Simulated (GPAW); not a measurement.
AlAs in GPAW: the effect of functional

The system is AlAs.

```
As Al
1.0
     0.00000    2.83040    2.83040
     2.83040    0.00000    2.83040
     2.83040    2.83040    0.00000
As Al
1 1
Cartesian
  4.2456 4.2456 4.2456
  0.0000 0.0000 0.0000
```

Alike in all runs:

```yaml
Program: GPAW 26.7.0
Task: dielectric tensor
Cutoff: 400 eV
Basis: pw
k_mesh: 7 × 7 × 7
Occupations: fermi-dirac, width 0.001 eV
Spin: no spin polarisation
```

| functional | potentials or basis | dielectric constant (mean) |
| --- | --- | --- |
| RPBE | the program's PAW data sets (release 1.2.1) made for this functional | 8.24 |
| GLLB-SC | the program's PAW data sets (release 1.2.1) made for this functional | 7.43 |
| LDA | the program's PAW data sets (release 1.2.1) made for this functional | ? |
| AM05 | PAW data sets generated in the run's folder for this functional | 8.61 |
| PBEsol | PAW data sets generated in the run's folder for this functional | 8.78 |

Task: What does the run with functional LDA give?

Result: Dielectric constant 8.89 mean.

Caveats: the long-wavelength limit can be off by a per cent or two; a model potential gives levels but no total energy (some runs); response on these states lacks terms of the Hamiltonian (some runs).

Runs at the PBE level aren't shown here.

Cost: 5 timed runs behind this (inputs of 2 atoms) took 99 s to 1.9 min of wall time each (median 1.7 min), on one thread of Arm Neoverse V1. The hosts were shared with other jobs.
